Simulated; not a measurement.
## AlP: axial (c/a) deformation path

The calculation used DFT PBE, scalar-relativistic, plane waves, PAW. Cutoff 420 eV, Γ-centred 12×12×6 k-points, Gaussian smearing of 0.05 eV. No spin polarisation. Energies are free energies at this smearing, counted from the undisturbed cell; pressure is positive in compression.

Zero of the scan (relaxed at this level; this wurtzite form isn't the usual structure):

```xyz
4
Lattice="3.8876 0.0000 0.0000 -1.9438 3.3668 0.0000 0.0000 0.0000 6.3808" Properties=species:S:1:pos:R:3 pbc="T T T"
Al    0.0000    2.2445    0.0003
Al    1.9438    1.1223    3.1907
P     0.0000    2.2445    2.3925
P     1.9438    1.1223    5.5829
```

At fixed volume and fractional coordinates, lengths along (0.000, 0.000, 1.000) are scaled against those across it; ρ is that ratio over its starting value.

```csv
ρ,ΔE (meV/atom),gap on the mesh (eV)
0.800,453.2,0.52
0.850,229.2,0.93
0.920,56.5,1.59
0.960,13.1,1.83
1.000,0.0,1.96
1.050,17.1,1.93
1.100,62.7,1.73
1.200,212.6,0.95
1.300,410.4,0.00
```

Where the gap reads zero the k-mesh, chosen for the insulator, is on the coarse side.

Cost: 9 runs of about 1.1 core-minutes in all, on Intel Xeon Platinum 8488C (Sapphire Rapids) (shared hosts).